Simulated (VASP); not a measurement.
## CsLiMoO4: band structure with PBEsol

The system is CsLiMoO4.

```
Cs Li Mo O
1.0
     0.00000    4.20148    4.20148
     4.20148    0.00000    4.20148
     4.20148    4.20148    0.00000
Cs Li Mo O
1 1 1 4
Direct
  0.75000 0.75000 0.75000
  0.50000 0.50000 0.50000
  0.25000 0.25000 0.25000
  0.88608 0.37131 0.37131
  0.37131 0.37131 0.88608
  0.37131 0.88608 0.37131
  0.37131 0.37131 0.37131
```

The cell comes from a database or a generator and needn't be the stable form of this composition.

| Property | Result |
| --- | --- |
| Program | VASP 6.6.1 |
| Task | band structure |
| Functional | PBEsol |
| Potentials or basis | VASP PAW PBE potentials, release 64 (Cs_sv, Li_sv, Mo_sv, O) |
| Cutoff | 520 eV |
| k mesh | 6 × 6 × 6 |
| Occupations | gaussian, width 0.03 eV |
| Spin | no spin polarisation |
| Further INCAR settings | ALGO = Normal; EDIFF = 1e-07 |

```json
{
 "Largest force": "0.003 eV/Å",
 "Band gap on the k mesh": "4.45 eV, indirect (least direct gap 4.63 eV)",
 "Band gap along the path": "4.45 eV, indirect (least direct gap 4.63 eV)"
}
```

Forces on the atoms (eV/Å):
```
Cs   0.000  0.000  0.000
Li   0.000  0.000  0.000
Mo   0.000  0.000  0.000
O    0.002 -0.002 -0.002
O   -0.002 -0.002  0.002
O   -0.002  0.002 -0.002
O    0.002  0.002  0.002
```

Levels at the corners of the path, in eV from the valence-band top:
| point | band 22 | band 23 | band 24 | band 25 | band 26 | band 27 | band 28 | band 29 |
| --- | --- | --- | --- | --- | --- | --- | --- | --- |
| Γ | -1.26 | 0.00 | 0.00 | 0.00 | 4.63 | 4.63 | 4.68 | 6.76 |
| X | -0.50 | -0.48 | -0.35 | -0.35 | 4.45 | 5.05 | 6.05 | 6.44 |
| X | -0.50 | -0.48 | -0.35 | -0.35 | 4.45 | 5.05 | 6.05 | 6.44 |
| W | -0.57 | -0.38 | -0.32 | -0.30 | 4.58 | 4.96 | 5.94 | 6.47 |
| W | -0.57 | -0.38 | -0.32 | -0.30 | 4.58 | 4.96 | 5.94 | 6.48 |
| K | -0.62 | -0.38 | -0.34 | -0.27 | 4.57 | 4.97 | 5.96 | 6.44 |
| K | -0.62 | -0.38 | -0.34 | -0.27 | 4.57 | 4.97 | 5.96 | 6.44 |
| Γ | -1.26 | 0.00 | 0.00 | 0.00 | 4.63 | 4.63 | 4.68 | 6.76 |
| Γ | -1.26 | 0.00 | 0.00 | 0.00 | 4.63 | 4.63 | 4.68 | 6.76 |
| L | -0.82 | -0.48 | -0.48 | 0.00 | 4.80 | 4.80 | 5.87 | 6.59 |
| L | -0.82 | -0.48 | -0.48 | 0.00 | 4.80 | 4.80 | 5.87 | 6.59 |
| U | -0.62 | -0.38 | -0.34 | -0.27 | 4.57 | 4.97 | 5.96 | 6.46 |
| U | -0.62 | -0.38 | -0.34 | -0.27 | 4.57 | 4.97 | 5.96 | 6.44 |
| W | -0.57 | -0.38 | -0.32 | -0.30 | 4.58 | 4.96 | 5.94 | 6.48 |
| W | -0.57 | -0.38 | -0.32 | -0.30 | 4.58 | 4.96 | 5.94 | 6.47 |
| L | -0.82 | -0.48 | -0.48 | 0.00 | 4.80 | 4.80 | 5.87 | 6.63 |
| L | -0.82 | -0.48 | -0.48 | 0.00 | 4.80 | 4.80 | 5.87 | 6.61 |
| K | -0.62 | -0.38 | -0.34 | -0.27 | 4.57 | 4.97 | 5.96 | 6.44 |
| U | -0.62 | -0.38 | -0.34 | -0.27 | 4.57 | 4.97 | 5.96 | 6.44 |
| X | -0.50 | -0.48 | -0.35 | -0.35 | 4.45 | 5.05 | 6.05 | 6.44 |

It took 5.7 min on 2 MPI ranks on Intel(R) Xeon(R) Platinum 8488C (Sapphire Rapids), on a shared host, peak memory 0.4 GiB a rank.

Caveat: the PAW data sets were made with another functional, which shifts forces and pressure a little; spin-orbit coupling is left out, which moves the levels of the heavy elements.
